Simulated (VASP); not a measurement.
Crystal: Li2MnBr4.

```
Br Mn Li
1.0
     3.88551   -5.50351    0.00000
     3.88551    5.50351    0.00000
     0.00000    0.00000    3.86420
Br Mn Li
4 1 2
Direct
  0.24358 0.75642 0.00000
  0.75642 0.24358 0.00000
  0.24095 0.24095 0.50000
  0.75905 0.75905 0.50000
  0.00000 0.00000 0.00000
  0.00000 0.50000 0.50000
  0.50000 0.00000 0.50000
```

The cell comes from a database or a generator and needn't be the stable form of this composition.

```yaml
Program: VASP 6.6.1
Task: single point
Functional: PBE
Potentials_or_basis: VASP PAW PBE potentials, release 64 (Br, Mn_pv, Li_sv)
Cutoff: 520 eV
k_mesh: 4 × 4 × 7
Occupations: fermi-dirac, width 0.05 eV
Spin: collinear spin, ferromagnetic start
Starting_moments: "[0.0, 0.0, 0.0, 0.0, 4.0, 0.0, 0.0] μB"
```

On this cell: largest force 0.005 eV/Å; net moment 5.00 μB per cell; site moments Br +0.04, +0.07; Mn +4.42; Li +0.00 μB; band gap on the k mesh 1.70 eV, direct.

The same run follows on a disturbed copy (atoms moved at random, drawn with an rms of 0.05 Å):

```xyz
7
Lattice="3.8855 -5.5035 0.0000 3.8855 5.5035 0.0000 0.0000 0.0000 3.8642" Properties=species:S:1:pos:R:3 pbc="T T T"
Br    3.8744    2.8061    0.0006
Br    3.8660   -2.8463    0.0030
Br    1.8715    0.0112    1.9264
Br    5.9293   -0.0088    1.9803
Mn    0.0345    0.0207    0.0270
Li    2.0253    2.7755    1.9234
Li    1.9612   -2.7358    1.9534
```

Task: What changes?

Result: The energy moves by +1.8 meV/atom; largest force 0.159 eV/Å; net moment 5.00 μB per cell; site moments Br +0.04, +0.07; Mn +4.41; Li +0.00 μB; band gap on the k mesh 1.68 eV, direct.

Forces in eV/Å, atoms in the order of the input:
```
Br   0.077  0.039  0.018
Br   0.057  0.146  0.022
Br   0.115 -0.050  0.046
Br  -0.055 -0.017 -0.059
Mn  -0.121 -0.089 -0.024
Li  -0.073  0.001  0.010
Li   0.001 -0.030 -0.014
```

Caveats: an odd mesh through Γ misses points on the zone boundary, where band edges often lie.

Of two timed runs behind this (PBE single point; inputs of 7 atoms), the shorter took 3.2 min of wall time and the longer 5.9 min, on one MPI rank of Intel Xeon Platinum 8559C (Emerald Rapids). Launch command: `mpirun -np 1 vasp_std > vasp.out`. The hosts were shared with other jobs, which can slow a run.
